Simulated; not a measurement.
## Si on a Zr site in ZrO2, calculated

All numbers are calculated (PBEsol, no spin polarisation, no spin-orbit coupling; PAW set soft_2, 420 eV, k-mesh 2×2×2 shifted by half a step), not measured.

The relaxed host crystal (Kohn–Sham gap 3.59 eV):

```cif
data_structure
_symmetry_space_group_name_H-M 'P 1'
_symmetry_Int_Tables_number 1
_cell_length_a 5.1282
_cell_length_b 5.2113
_cell_length_c 5.2955
_cell_angle_alpha 90.000
_cell_angle_beta 99.616
_cell_angle_gamma 90.000
_cell_volume 139.53
loop_
_atom_site_label
_atom_site_type_symbol
_atom_site_fract_x
_atom_site_fract_y
_atom_site_fract_z
_atom_site_occupancy
Zr1 Zr 0.72281 0.95676 0.79061 1
Zr2 Zr 0.72281 0.54324 0.29061 1
Zr3 Zr 0.27719 0.45676 0.70939 1
Zr4 Zr 0.27719 0.04324 0.20939 1
O1 O 0.07003 0.16343 0.84125 1
O2 O 0.07003 0.33657 0.34125 1
O3 O 0.55139 0.25773 0.02034 1
O4 O 0.44861 0.75773 0.47966 1
O5 O 0.55139 0.24227 0.52034 1
O6 O 0.44861 0.74227 0.97966 1
O7 O 0.92997 0.66343 0.65875 1
O8 O 0.92997 0.83657 0.15875 1
```

Supercell of 24 atoms, rows of the matrix [[1,0,1],[-1,1,0],[-1,-1,0]] times the cell vectors; Si on a Zr site at (0.723, 0.957, 0.791) in fractions of the cell above. Atoms are relaxed at the host's cell. The cell loses 1 of its 8 Zr, so this is a heavily doped crystal.

Nearest atoms to the Si atom: in the perfect crystal O 2.05 Å, O 2.06 Å, O 2.15 Å, O 2.15 Å, O 2.17 Å, O 2.23 Å, O 2.25 Å; relaxed O 1.72 Å, O 1.75 Å, O 1.80 Å, O 1.82 Å, O 1.91 Å, O 2.47 Å, O 2.92 Å.

```
charge  gap of the cell on the mesh (eV)           carriers
     0                              3.73  none in the bands
```

On this mesh the host's own supercell has a gap of 3.87 eV.

Formation energy of the neutral defect: 4.10 eV, taking atoms from and to the elements' standard states (no corrections for gases), so it belongs to those chemical potentials alone.

Caveats: semilocal functionals make gaps too small, which shifts levels too; small supercell, so energies and levels can be off by tenths of an eV; only one start was made, so other minima are possible.

Silicon draws part of the zirconium site's oxygen shell inward: the four shortest contacts contract to 1.72–1.82 Å, a fifth at 1.91 Å is longer and probably weaker, and the remaining two listed oxygens recede to 2.47 and 2.92 Å. Si⁴⁺ is much smaller than Zr⁴⁺ and forms more covalent, directional bonds, so it cannot bond effectively to all the oxygens around the large cation site and settles off-centre.

Because the substitution is isovalent, the neutral cell needs no compensating carriers, and its gap stays open. The relevant comparison is 3.73 eV against 3.87 eV on the same mesh, a slight narrowing that does not by itself establish a silicon-derived gap state.

The positive formation energy probably combines the strain of the misfit with the exchange of strong Zr–O bonding for Si–O bonding, since zirconium binds oxygen more strongly than silicon does relative to the elements. It therefore does not show whether dissolved silicon would persist against separation into silica or zircon.

Cost: 4 of the runs behind this (inputs of 12 to 24 atoms) needed 2.3 to 27 s of wall time each, on 8 threads of Arm Neoverse V1. Among them: PBEsol single point (24 atoms), 2.3 s; PBEsol cell relaxation (12 atoms), 27 s; PBEsol relaxation (24 atoms), 27 s. Launch command: `dft run input.yaml --threads 8 --pin off --max-ram 16384MiB --backend cpu --events-out ev --progress --plain --runs-dir out`. The times give a sense of scale, and aren't a controlled comparison. The machines were shared, so the times are rough. The program was a development build.
